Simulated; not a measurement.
Crystal: VH.

```
V H
1.0
     2.73558    0.00000    0.00000
    -1.36779    2.36908    0.00000
     0.00000    0.00000    4.93597
V H
2 2
Direct
  0.00000 0.00000 0.50000
  0.00000 0.00000 0.00000
  0.33333 0.66667 0.25000
  0.66667 0.33333 0.75000
```

The cell comes from a database or a generator and needn't be the stable form of this composition.

| Quantity | Value |
| --- | --- |
| Program | unnamed code |
| Task | single point |
| Functional | PBE |
| Potentials or basis | built-in PAW |
| Cutoff | 420 eV (not typed: the program's choice for these potentials) |
| k mesh | 11 × 11 × 6 |
| Occupations | fermi-dirac, width 0.05 eV |
| Spin | collinear spin, ferromagnetic start |
| Starting moments | [2.0, 2.0, 0.0, 0.0] μB |

On this cell: pressure -0.4 GPa; largest force under 0.003 eV/Å; net moment 0.00 μB per cell; band gap on the k mesh none (metal or under the smearing width).

The same run follows on a disturbed copy (atoms moved at random, drawn with an rms of 0.05 Å):

```
V H
1.0
     2.73558    0.00000    0.00000
    -1.36779    2.36908    0.00000
     0.00000    0.00000    4.93597
V H
2 2
Direct
  0.01889 0.00031 0.50692
  0.00752 0.00180 0.00829
  0.34336 0.69342 0.24959
  0.65819 0.34023 0.75185
```

Question: What does the disturbed cell give?

Answer: The energy (extrapolated to zero smearing) moves by +4.2 meV/atom; pressure -0.2 GPa; largest force 0.344 eV/Å; net moment 0.00 μB per cell; band gap on the k mesh none (metal or under the smearing width).

Forces in eV/Å, atoms in the order of the input:
```
V   -0.057  0.065 -0.033
V   -0.271  0.129 -0.168
H    0.128 -0.181  0.100
H    0.200 -0.014  0.102
```

Stress tensor (GPa, compression positive):
```
-0.19  0.03  0.23
 0.03 -0.82 -0.08
 0.23 -0.08  0.46
```

Caveats: the starting moments weren't kept.

Time and hardware: of two timed runs behind this (PBE single point; inputs of 4 atoms), the shorter needed 7.1 s of wall time and the longer 58 s, on 2 threads of Intel Xeon at 2.5 GHz (Skylake/Cascade Lake). Launch command: `dft run input.yaml --threads 2 --pin off --max-ram 5120MiB --backend cpu --events-out ev --progress --plain --runs-dir out`. The hosts were shared, and the program was a development build.
